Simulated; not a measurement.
Energy landscape near a ZnPt structure

Level of theory: DFT PBE, scalar-relativistic, plane waves, PAW.

Cutoff 420 eV; k points 12×12×10 on the computed 2-atom cell (Γ-centred); Gaussian smearing, width 0.10 eV; no spin polarisation.

Reference cell:

```yaml
crystal:
  lattice:
    - [2.86400, 0.00000, 0.00000]
    - [0.00000, 2.86400, 0.00000]
    - [0.00000, 0.00000, 3.51000]
  atoms:
    - { symbol: Zn, position: [0.50000, 0.50000, 0.50000] }
    - { symbol: Pt, position: [0.00000, 0.00000, 0.00000] }
```

Each variant moves atoms of this cell by the vectors given, if any (Å), and then applies a symmetric strain (tensor components, Cartesian axes). The reference cell isn't relaxed at this level. Energies are per atom at zero smearing, counted from the lowest variant. Pressure is positive in compression.

1. strain (xx yy zz yz xz xy, %) 2.15 2.34 0.78 -0.40 0.71 2.00; moves: Zn1 (0.226, -0.105, -0.021); Pt2 (-0.226, 0.105, 0.021)
2. no strain; moves: Pt2 (0.045, 0.000, 0.000)
3. strain (xx yy zz yz xz xy, %) 3.30 3.68 1.63 0.34 -1.41 2.00; moves: Zn1 (0.002, 0.027, -0.012); Pt2 (-0.002, -0.027, 0.012)

| result | ΔE (meV/atom) | P (GPa) | largest force (eV/Å) |
| --- | --- | --- | --- |
| A | 288.2 | 7.45 | 2.61 |
| B | 0.0 | 2.62 | 0.19 |
| C | 42.5 | -9.88 | 0.20 |

(1) Which variant gave which result?

Spin–orbit coupling is left out, which can shift energies with elements as heavy as these.

Results:

(1) A is 1, B is 2, C is 3.

Time and hardware: 3 timed runs behind this (PBE single point; inputs of 2 atoms) needed 14 to 50 s of wall time each, on one thread (processor not recorded). The program was a development build.
